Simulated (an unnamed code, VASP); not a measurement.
**BP in VASP and in the unnamed code**

INCAR

```
PREC     = Accurate       # precision mode
ENCUT    = 520            # plane-wave cutoff, eV
EDIFF    = 1E-7           # SCF threshold, eV
ISMEAR   = 0              # smearing method
SIGMA    = 0.02           # smearing width, eV
LREAL    = False          # projectors in reciprocal space
LASPH    = True           # aspherical terms in the spheres
NELM     = 100            # most SCF steps
ALGO     = Normal         # electronic algorithm
ISIF     = 2              # what is computed and relaxed
LWAVE    = False          # write WAVECAR
LCHARG   = False          # write CHGCAR
GGA      = PE             # functional
NBANDS   = 16             # bands
```

The input KPOINTS:

```
regular mesh
0
Gamma
  12 12 6
```

File POSCAR:

```
BP
1.0
    3.1997435210      0.0000000000      0.0000000000
   -1.5998717605      2.7710591747      0.0000000000
    0.0000000000      0.0000000000      5.3056159549
B P
2 2
Direct
    0.6666666667      0.3333333333      0.5003791149
    0.3333333333      0.6666666667      0.0003791149
    0.6666666667      0.3333333333      0.8746208851
    0.3333333333      0.6666666667      0.3746208851
```

Input for the unnamed code:

```yaml
crystal:
  lattice:
    - [3.199743521, 0.0, 0.0]
    - [-1.5998717605, 2.7710591747, 0.0]
    - [0.0, 0.0, 5.3056159549]
  atoms:
    - { symbol: B, position: [0.6666666667, 0.3333333333, 0.5003791149] }
    - { symbol: B, position: [0.3333333333, 0.6666666667, 0.0003791149] }
    - { symbol: P, position: [0.6666666667, 0.3333333333, 0.8746208851] }
    - { symbol: P, position: [0.3333333333, 0.6666666667, 0.3746208851] }
basis:
  ecutwfc: 420
kpoints:
  mp_grid: { grid: [12, 12, 6] }
hamiltonian:
  xc: pbe
scf:
  occupations: { method: gaussian, width: 0.02 }
  n_extra_bands: 16
output:
  forces: false
  stress: false
  eigenvalues: true
  optics: { e_range: [0, 14], sigma: 0.1, nscf_kmesh: { grid: [18, 18, 9] } }
checkpoint:
  read: start.run
  write: ck
  compress: false
  write_wavefunctions: false
  write_every: 100000
```

Measurements of this composition are mostly on another form, of space group No. 216.

Alike in both runs: task single point; functional PBE; k mesh 12 × 12 × 6; occupations gaussian, width 0.02 eV; no spin polarisation.

|  | VASP | unnamed code |
| --- | --- | --- |
| version | VASP 6.6.1 | unnamed code |
| potentials or method | VASP PAW PBE potentials, release 64 (B, P) | scalar-relativistic, plane waves, PAW |
| plane-wave cutoff (eV) | 520 | 420 |
| valence electrons in the cell | 16 | 16 |

The unnamed code gave:

```
gap on the k mesh at the Fermi level (eV) : 1.08
least direct gap on the mesh (eV)         : 2.74
```

Question: Which values does VASP return?

Answer: gap on the k mesh at the Fermi level (eV): 1.07; least direct gap on the mesh (eV): 2.73.

A k mesh can miss the band edges. PBE gaps usually lie below the measured ones, often by a third to a half.

Cost of the runs:

- unnamed code: 40 s of wall time on 1 thread of an AMD EPYC 9R45 (Zen 5), started by `dft run input.yaml --threads 1 --pin off --max-ram 2560MiB --backend cpu --events-out ev --progress --plain --runs-dir out`.

Each run was timed once on a shared host, so it is rough. A run may also have computed things that aren't shown. The unnamed code was a development build. These times show the scale of the cost.
